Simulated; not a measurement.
# NbC, space group P6_3/mmc: a phonon calculation by finite displacements

Computed with an electronic-structure code, Python API.

Script `phonons_nbc.py`:
```python
"""Phonons of NbC by finite displacements."""

from pathlib import Path

import dft
import numpy as np

config = {
    "smearing": "Marzari-Vanderbilt",
    "max_iterations": 60,
    "kmesh": (10, 10, 5),
}


def main() -> None:
    lattice = dft.Lattice.of(
        [3.13617385, 0.0, 0.0],
        [-1.56808692, 2.71600622, 0.0],
        [0.0, 0.0, 5.366184],
    )
    sites = [
        ("Nb", [2 / 3, 1 / 3, 0.75]),
        ("Nb", [1 / 3, 2 / 3, 0.25]),
        ("C", [0.0, 0.0, 0.0]),
        ("C", [0.0, 0.0, 0.5]),
    ]
    structure = dft.Crystal(lattice=lattice)
    for symbol, position in sites:
        structure = structure.atom(symbol, position)

    # the cell itself: zone-centre modes alone
    base = (
        structure.calculation()
        .functional(dft.Functional.LDA)
        .accuracy("medium")
        .occupations(config["smearing"])
        .pseudopotentials("paw")
        .scf(max_iterations=config["max_iterations"])
        .mixing("broyden", preconditioner="kerker_dos")
        .kpoints(*config["kmesh"])
        .phonons("fd", supercell=1)
    )
    result = base.run(runs_dir="out")
    folder = Path(result.output_folder) / "results"
    ph = result.phonons

    for mode, w in enumerate(ph.gamma_omega_inv_cm, start=1):
        print(f"Gamma mode {mode:2d}: {w:8.1f} 1/cm  {w / 33.35641:7.3f} THz")
    print(f"{ph.n_members} displaced supercells, sum-rule residual {ph.asr_residual_pre_ev_ang2:.1e} eV/A^2")
    optical = np.sort(ph.gamma_omega_inv_cm)
    print("imaginary modes at Gamma:", int((optical < -10).sum()), "- highest mode", round(float(optical[-1]), 1), "1/cm")


if __name__ == "__main__":
    main()
```

```console
$ python phonons_nbc.py
DeckWarning: basis.ecutwfc = 420 eV, auto-derived from the records' recommended cutoffs: set by Nb (normal level)
Gamma mode  1:      0.0 1/cm    0.000 THz
Gamma mode  2:      0.0 1/cm    0.000 THz
Gamma mode  3:      0.0 1/cm    0.000 THz
Gamma mode  4:    141.7 1/cm    4.249 THz
Gamma mode  5:    141.7 1/cm    4.249 THz
Gamma mode  6:    195.7 1/cm    5.867 THz
Gamma mode  7:    450.3 1/cm   13.499 THz
Gamma mode  8:    495.5 1/cm   14.853 THz
Gamma mode  9:    495.5 1/cm   14.853 THz
Gamma mode 10:    511.6 1/cm   15.337 THz
Gamma mode 11:    511.6 1/cm   15.337 THz
Gamma mode 12:    682.5 1/cm   20.460 THz
3 displaced supercells, sum-rule residual 9.0e-04 eV/A^2
imaginary modes at Gamma: 0 - highest mode 682.5 1/cm
```
(Warnings from the package without file and line.)

Notes:
- These settings explore the input space; cutoff and mesh may be short of convergence.
- No spin polarisation was allowed.
- The cell isn't relaxed first, so the values belong to this volume.
- For a metal this k-point mesh is coarse: on a finer one energies can move by several to tens of meV an atom and pressures by half a GPa or more, differences at one mesh by less.
- This cell is a computed structure, which may not be the phase found in nature.
- The structure is taken as given and the supercell is small; imaginary modes can come from an unrelaxed or unstable start. Phonons of metals also depend on mesh and smearing.
- Wall time of the script: 66 s on 1 thread of Arm Neoverse N1, on a shared host, peak memory 0.51 GiB.
